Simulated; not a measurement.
From input file to script: TlCl, space group Cmcm.

```yaml
crystal:
  lattice: { a: 4.27137629, b: 12.22203378, c: 4.71706889, alpha: 90.0, beta: 90.0, gamma: 90.0 }
  space_group: 63
  setting: { hermann_mauguin: Cmcm }
  atoms:
    - { symbol: Tl, position: [0.0, 0.61314502, 0.75] }
    - { symbol: Cl, position: [0.5, 0.64349561, 0.25] }
  reduce_to_primitive: true
kpoints:
  mp_grid: { grid: [6, 6, 4], shift: [0.0, 0.0, 0.0] }
hamiltonian:
  xc: pbesol
scf:
  occupations: { method: fixed }
```

The program run on that file:
```console
$ dft run input.yaml --threads 1 --pin off --max-ram 3072MiB --backend cpu --events-out ev --progress --plain --runs-dir out
crystal.space_group: 63 is read as Cmcm: the typed cell holds Tl4Cl4 (Tl 4c, Cl 4c). Least distances (Å): Tl–Tl 3.635, Tl–Cl 2.974, Cl–Cl 4.111
crystal.space_group generates its sites in this order, which a site index counts, at these fractional coordinates of the primitive cell where crystal.reduce_to_primitive is true, and else of the cell that is read (crystal.supercell repeats the list replica by replica, and crystal.defects acts on that): 0: Tl [0.386855, 0.613145, 0.750000]; 1: Tl [0.613145, 0.386855, 0.250000]; 2: Cl [0.856504, 0.143496, 0.250000]; 3: Cl [0.143496, 0.856504, 0.750000];
Engine: dft, x86_64-unknown-linux-gnu
Pseudopotentials: kind: paw
Pseudopotential: Tl, paw, valence charge 13, recommended cutoff 420 eV (normal), Tl.paw
Pseudopotential: Cl, paw, valence charge 7, recommended cutoff 420 eV (normal), Cl.paw
Functional definition: PBEsol
  exchange = pbesol_x
  correlation = pbesol_c
Crystal: 4 atoms, lattice volume = 123.127 Å³
Basis set: ecut = 420 eV, 2385 PW (Γ)
Bands: 24, of which v1, the nominal top of the filled ones, is band 20 counted from 1 (19 counted from 0)
Symmetry: 8 space group operations
Space group: Cmcm (ITA 63), of the structure as read, at distance tolerance 5.0e-5 Å
k-points: 39 of 144
Non-local potential: Tl, projectors of the file, l = 0: 2, l = 1: 2, l = 2: 2, l = 3: 1
Non-local potential: Cl, projectors of the file, l = 0: 2, l = 1: 2, l = 2: 2
PAW form: soft (Blöchl's): semilocal exchange-correlation on the pseudo side does not see the compensation charge
PAW frozen core: Tl, regenerated for the run's functional, and the local potential with it (the file was generated under x = pbe(κ = 0.804, μ = 0.2195149727645171), c = pbe(β = 0.06672455060314922))
PAW frozen core: Cl, regenerated for the run's functional, and the local potential with it (the file was generated under x = pbe(κ = 0.804, μ = 0.2195149727645171), c = pbe(β = 0.06672455060314922))
PAW one-centre angular grid: Tl, 590 points (default); XC on 64 Gauss nodes
PAW one-centre angular grid: Cl, 110 points (default); XC on 64 Gauss nodes
Initial density: superposition of atomic densities (neutral atoms: chi_scale 0, normalization atom), corrected by the library's trained network
Initial wavefunctions: pseudopotential atomic-orbital guess
Functional: x = pbesol(κ = 0.804, μ = 0.12345679012345678), c = pbesol(β = 0.046)
SCF iter   1: F=—  HF=-24716.667165 eV  |F-HF|=—  |Δ(HF+E_count)|=         —  Δρ=4.59e-3  dr2=5.15e-2  ethr=1.77e-3  ⟨swp⟩=4.3  Hψ=3380  notcnv=0  defer=52
preconditioner: auto → Resta (q_TF=auto, 2.262 Å⁻¹)  ε∞=4.4  [insulator: Δε(μ)=2.605 eV  Ē_g=11.463 eV  n_scr=26 (ndim 8)  ℏωp=21.2 eV  f_vac=0.020  ε∞_Penn≈4.4]
SCF iter   2: F=—  HF=-24716.650067 eV  |F-HF|=—  |Δ(HF+E_count)|=   1.71e-2  Δρ=1.37e-3  dr2=4.34e-3  ethr=1.29e-4  ⟨swp⟩=2.3  Hψ=1693  notcnv=0  defer=78
SCF iter   3: F=—  HF=-24716.649297 eV  |F-HF|=—  |Δ(HF+E_count)|=   7.70e-4  Δρ=5.39e-4  dr2=3.76e-4  ethr=1.09e-5  ⟨swp⟩=2.2  Hψ=1364  notcnv=0  defer=78
SCF iter   4: F=—  HF=-24716.649390 eV  |F-HF|=—  |Δ(HF+E_count)|=   9.23e-5  Δρ=7.26e-5  dr2=5.82e-6  ethr=9.40e-7  ⟨swp⟩=2.0  Hψ=1326  notcnv=0  defer=78
SCF iter   5: F=—  HF=-24716.649403 eV  |F-HF|=—  |Δ(HF+E_count)|=   1.28e-5  Δρ=2.26e-5  dr2=5.40e-7  ethr=1.45e-8  ⟨swp⟩=2.5  Hψ=1629  notcnv=0
SCF iter   6: F=-24716.649403 eV  HF=-24716.649403 eV  |F-HF|=1.59e-9  |Δ(HF+E_count)|=   7.87e-7  Δρ=4.43e-6  dr2=5.61e-8  ethr=3.08e-10  ⟨swp⟩=3.0  Hψ=2082  notcnv=0
SCF 1 converged in 6 iterations: F = -24716.649403 eV  dr2 = 5.61e-8
  greatest PAW one-centre occupation: 0.967 electrons in one spin orbital (limit 2), on the Tl atom at site 1 (counted from 0), in its partial waves of l = 2
SCF converged after 6 iterations
Free energy (F): -24716.649403 eV
Harris-Foulkes:  -24716.649403 eV  (|F-HF|=1.59e-9)
Internal energy: -24716.649403 eV  (E = F + TS)
E sigma→0 (E₀):  -24716.649403 eV
Fermi energy:    3.966917 eV
--- Per-component energies (eV) ---
  E_band       = -117.915749
  E_kinetic    = 982.829868
  E_local      = -2577.896023  (includes V_loc(G=0)·N_el)
  E_nonlocal   = 697.713990
  E_hartree    = 920.091359
  E_xc         = -668.997567
  E_vxc        = -525.718578  (∫ρ·V_xc dr)
  E_paw        = -21314.240011  (= ΣΔE_a)
  E_vpaw       = -535.032725  (= ΣTr[D̂ρ^β])
  E_aug_tail   = 0.000255  (compensation charges beyond the density's cutoff)
  E_ewald      = -2756.384669
  E_core_change = 0.233394  (= ΣΔE_core)
  E_smearing   = -0.000000  (= −TS)
  E_closure    = 0.000000  (closes the sum)
  Σ components = -24716.649403   (vs F -24716.649403, Δ=0.00e0)
```

`scf_tlcl.py`
```python
'''Single point of TlCl.'''

from pathlib import Path
import logging
import sys
import warnings

import dft as az

logging.basicConfig(stream=sys.stdout, format='%(levelname)s:%(name)s:%(message)s')
logger = logging.getLogger('calc')
logger.setLevel(logging.INFO)

warnings.simplefilter('ignore', az.DeckWarning)

tlcl = (
    az.Lattice.from_parameters(4.27137629, 12.22203378, 4.71706889, alpha=90, beta=90, gamma=90)
    .space_group(63, hermann_mauguin='Cmcm')
    .atom('Tl', (0.0, 0.61314502, 0.75))
    .atom('Cl', (0.5, 0.64349561, 0.25))
    .primitive()
)

# functional, basis and sampling
calc = (
    tlcl.calculation()
    .functional('PBEsol')
    .occupations('fixed')
    .kpoints(6, 6, 4, center='gamma')
)
try:
    done = calc.run()
except az.NonConvergedError as error:
    sys.exit(f'no convergence: {error}')
except az.RefusalError as error:
    sys.exit(f'input refused: {error}')
data = done.report

for key in ('converged', 'n_iterations', 'n_electrons', 'n_kpoints', 'n_pw', 'n_symmetry_ops', 'free_energy_ev', 'fermi_energy_ev'):
    logger.info(f'{key:18s} {data[key]}')

lines = ['| quantity | value |', '|---|---|']
lines.append(f'| free energy per atom | {data["free_energy_ev"] / len(done.lattice.sites):.4f} eV |')
lines.append(f'| Fermi level | {data["fermi_energy_ev"]:.3f} eV |')
lines.append(f'| volume per atom | {data["setup"]["cell_volume_ang3"] / len(done.lattice.sites):.3f} A^3 |')
lines.append(f'| valence electrons | {data["n_electrons"]:g} |')
Path('summary.md').write_text('\n'.join(lines) + '\n')

for term in (az.EnergyTerm.SMEARING, az.EnergyTerm.DISPERSION):
    logger.info(f'F without {term.name.lower()}: {az.free_energy_without(data, term):.5f} eV')
```

Running `python scf_tlcl.py` prints:
```text
INFO:calc:converged          True
INFO:calc:n_iterations       6
INFO:calc:n_electrons        40.0
INFO:calc:n_kpoints          39
INFO:calc:n_pw               2385
INFO:calc:n_symmetry_ops     8
INFO:calc:free_energy_ev     -24716.649403344254
INFO:calc:fermi_energy_ev    3.9669167189778642
INFO:calc:F without smearing: -24716.64940 eV
INFO:calc:F without dispersion: -24716.64940 eV
```

Caveats:
- Total energies depend on the potentials; only differences at equal settings carry meaning.
- Under fixed occupations the level called the Fermi level is the highest filled one on the SCF mesh; off the mesh a filled band can lie a little above it.
- The zero of the levels is a convention of the potentials, so an absolute Fermi energy is no work function.
- Spin-orbit coupling, which matters for elements this heavy, is left out.
- This cell is a computed structure, which may not be the phase found in nature.
- The whole script took 3.1 s on 1 thread of Intel(R) Xeon(R) Platinum 8488C (Sapphire Rapids) (shared host), peak memory 0.45 GiB.

(Lines on the test bed's own set-up are left out of the output.)
